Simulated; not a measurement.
# IrW (Pmma): electronic heat capacity and spin susceptibility from the density of states

Level of theory: DFT PBE, scalar-relativistic, plane waves, PAW.

Cutoff 420 eV; k points 10×16×10 on the computed 4-atom cell (Γ-centred); Gaussian smearing, width 0.10 eV; no spin polarisation.

Relaxed cell: Pmma, a = 4.485 Å, b = 2.782 Å, c = 4.855 Å, α = 90.00°, β = 90.00°, γ = 90.00°, 4 atoms in the primitive cell. Whether it is the stable form of this composition wasn't checked.

The density of states at the Fermi level is 2.616 states/eV in the cell of 4 atoms (2 formula units; both spins, tetrahedra on a 15×24×15 mesh).

Problem. What Sommerfeld coefficient and Pauli susceptibility does this give?

Solution. Per formula unit N(E_F) = 1.308 states/eV. γ = (π²/3) k_B² N(E_F) N_A = 2.357 mJ/(mol K²) per state/eV, so γ = 3.1 mJ/(mol K²), a mole of formula units. χ_P = μ_B² N(E_F) N_A = 3.23×10⁻⁵ emu/mol per state/eV gives 4.2×10⁻⁵ emu/mol. This is the bare band result: a measured γ of the same phase is as a rule larger by a factor 1 + λ from phonons and spin fluctuations, the spin part of χ is larger by the Stoner factor, and a measured χ also holds orbital and core terms. N(E_F) at one energy is sensitive to the mesh where the density of states has sharp peaks.

Spin-orbit coupling is left out, which matters for the bands of heavy elements.

Cost: 1 run of about 1.7 core-minutes, on Intel Xeon 6975P-C (Granite Rapids) (shared hosts).